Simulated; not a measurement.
# YMg3: what symmetry allows forces and stress to be

```yaml
crystal:
  lattice:
    - [5.13090, 0.00000, 0.00000]
    - [0.00000, 5.02896, 0.00000]
    - [0.00000, 0.00000, 4.50791]
  atoms:
    - { symbol: Y, position: [0.00000, 0.00000, 0.48396] }
    - { symbol: Mg, position: [0.00000, 0.50000, 0.05972] }
    - { symbol: Mg, position: [0.50000, 0.00000, 0.98993] }
    - { symbol: Mg, position: [0.50000, 0.50000, 0.46640] }
```

Theory: DFT PBE, scalar-relativistic, plane waves, PAW.

Cutoff 420 eV; k points 8×8×8 on the computed 4-atom cell (Γ-centred); Gaussian smearing, width 0.10 eV; no spin polarisation.

This distorted cell has space group Pmm2, with 4 operations.

Q: Without a calculation: in which directions can each atom feel a force?

A: A force must be left unchanged by every operation that keeps its atom in place, so it lies in the space that those operations leave fixed. Atoms that the group maps onto each other feel forces of one size.
| atom | site symmetry | operations at the site | equivalent to atom | allowed force (Cartesian) |
| --- | --- | --- | --- | --- |
| Y1 | mm2 | 4 | 1 | along (0.00, 0.00, 1.00) |
| Mg2 | mm2 | 4 | 2 | along (0.00, 0.00, 1.00) |
| Mg3 | mm2 | 4 | 3 | along (0.00, 0.00, 1.00) |
| Mg4 | mm2 | 4 | 4 | along (0.00, 0.00, 1.00) |

That leaves 4 independent force components of 12, tied by 1 condition that the forces sum to zero, so 3 remain. A relaxation in this cell that keeps the symmetry moves the atoms in these directions alone.

Q: And the stress tensor?

A: It must be invariant under the point group, which leaves 3 independent components: yz, xz, xy vanish.

Q: Do the computed values obey this?

A: Yes. Forces (eV/Å):
```
Y1   0.000  0.000  0.608
Mg2  0.000  0.000 -0.862
Mg3  0.000  0.000 -0.002
Mg4  0.000  0.000  0.256
```

Stress (GPa, compression positive, xx yy zz yz xz xy): -3.76 -3.36 -3.50 0.00 0.00 0.00. The program imposes the same operations on density, forces and stress, so this confirms the analysis and is no independent test of the calculation.

Time and hardware: the PBE single point behind this (4 atoms in its input) took 22 s of wall time on one thread (processor not recorded). The program was a development build.
